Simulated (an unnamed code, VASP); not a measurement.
HfS2: VASP beside the unnamed code

```
CELL_PARAMETERS angstrom
3.63966 0.00000 0.00000
-1.81983 3.15204 0.00000
0.00000 0.00000 6.05556
ATOMIC_POSITIONS crystal
Hf 0.00000 0.00000 0.00000
S 0.33333 0.66667 0.23605
S 0.66667 0.33333 0.76395
```

The cell is a database's computed one.

Alike in both runs: functional PBE; k mesh 8 × 8 × 5; occupations gaussian, width 0.02 eV; no spin polarisation.

```csv
,VASP,unnamed code
version,VASP 6.6.1,unnamed code
potentials or method,"VASP PAW PBE potentials, release 64 (Hf_pv, S)",unnamed-code PAW
plane-wave cutoff (eV),520,420
valence electrons in the cell,22,38
task,electric field gradients,single point
```

|  | VASP | unnamed code | unnamed code less VASP |
| --- | --- | --- | --- |
| gap on the k mesh at the Fermi level (eV) | 1.22 | 1.20 | -0.017 |
| least direct gap on the mesh (eV) | 1.93 | 1.92 | -0.012 |
| pressure (GPa) | 1.3 | 1.9 | +0.56 |
| largest component of the traceless stress (GPa) | 0.65 | 0.56 | -0.086 |
| rms of the force components (eV/Å) | 0.070 | 0.102 | +0.0315 |

Atom by atom the forces differ by 0.032 eV/Å (rms over components). The functional is the same, so the differences come from potentials, cutoffs and numerics. The two sets of potentials don't hold the same shells in valence.

Caveats: spin-orbit coupling is left out, which moves the levels of the heavy elements; this functional lacks dispersion, which binds the layers, so the pressure and a relaxed spacing across them are unreliable; an odd mesh through Γ misses points on the zone boundary, where band edges often lie (VASP); odd divisions of the mesh miss points on the zone boundary, where band edges often lie, so the gap on the mesh can be too wide (unnamed code). PBE gaps usually lie below the measured ones, often by a third to a half.

Run times:

|  | VASP | unnamed code |
| --- | --- | --- |
| wall time | not given | 2.3 s |
| run on | 1 core | 2 threads |
| processor | Intel Xeon 6975P-C (Granite Rapids) | Intel Xeon at 2.7 GHz |
| launch command | `mpirun -np 1 vasp_std > vasp.out` | `dft run input.yaml --threads 2 --pin off --max-ram 5632MiB --backend cpu --events-out ev --progress --plain --runs-dir out` |

Each time is that of a single run on a shared host, so it is rough. A time includes anything else that the run computed. The unnamed code was a development build.
